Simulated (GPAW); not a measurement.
Set up this calculation in GPAW 26.7.0, as an ASE script.

```yaml
Task: relaxation of cell and atoms
Functional: PBEsol
Dispersion: D4
Potentials_or_basis: PAW data sets generated in the run's folder for this functional
Cutoff: 600 eV
Basis: pw
k_mesh: 8 × 8 × 8
Occupations: fermi-dirac, width 0.05 eV
Spin: no spin polarisation
Maxiter: 150
Optimizer: LBFGS
Fmax: 0.02 eV/Å
Max_steps: 100
Convergence: density=1e-05 forces=0.0001
```

Crystal: InP.

```xyz
2
Lattice="0.0000 2.9305 2.9305 2.9305 0.0000 2.9305 2.9305 2.9305 0.0000" Properties=species:S:1:pos:R:3 pbc="T T T"
In    0.0000    0.0000    0.0000
P     4.3957    4.3957    4.3957
```

One way to write it, as run:

run.py

```python
from ase import Atoms
from ase.calculators.mixing import SumCalculator
from ase.filters import FrechetCellFilter
from ase.io import write
from ase.optimize import LBFGS
from dftd4.ase import DFTD4
from gpaw import GPAW, PW, setup_paths

setup_paths.insert(0, '.')

atoms = Atoms(['In', 'P'],
              cell=[[0.0, 2.9305, 2.9305],
                    [2.9305, 0.0, 2.9305],
                    [2.9305, 2.9305, 0.0]],
              scaled_positions=[[0.0, 0.0, 0.0],
                                [0.75, 0.75, 0.75]],
              pbc=True)

calc = GPAW(mode=PW(600),
            xc='PBEsol',
            kpts={'size': (8, 8, 8), 'gamma': True},
            occupations={'name': 'fermi-dirac', 'width': 0.05},
            nbands=18,
            convergence={'density': 1e-05, 'forces': 0.0001},
            maxiter=150,
            txt='gpaw.txt')
atoms.calc = SumCalculator([calc, DFTD4(method='pbesol')])
opt = LBFGS(FrechetCellFilter(atoms), trajectory='relax.traj', logfile='-')
done = opt.run(fmax=0.02, steps=100)
calc.write('gs.gpw')
write('result.traj', atoms)
print('Converged:', done)
print('Cell:', atoms.cell.cellpar().round(4))
print('Volume:', round(atoms.get_volume(), 4))
print(atoms.get_scaled_positions().round(5))
```

Potentials or basis: PAW data sets generated in the run's folder for this functional, pw.

Run with:

```bash
$ gpaw-setup -f PBEsol In P
$ OMP_NUM_THREADS=1 python run.py
```

Results of the run:

| Item | Value |
| --- | --- |
| Relaxed volume | 24.86 Å³/atom |
| Relaxed cell | a = 4.127 Å, b = 4.127 Å, c = 4.127 Å, α = 60.00°, β = 60.00°, γ = 60.00° |
| Space group after relaxing (to 0.05 Å) | F-43m (No. 216) |
| Energy gained by relaxing | 0.7 meV/atom |
| Ionic steps | 3 |
| Pressure after relaxing | 0.0 GPa |
| Band gap on the k mesh | 0.68 eV, direct |
| Dispersion energy per atom | -0.200 eV |

Caveat: the real-space grid changes only in steps as the cell moves; spin-orbit coupling is left out, which moves the levels of the heavy elements.

Run time: 87 s on 1 thread of Arm Neoverse V1, on a shared host, peak memory 0.25 GiB.
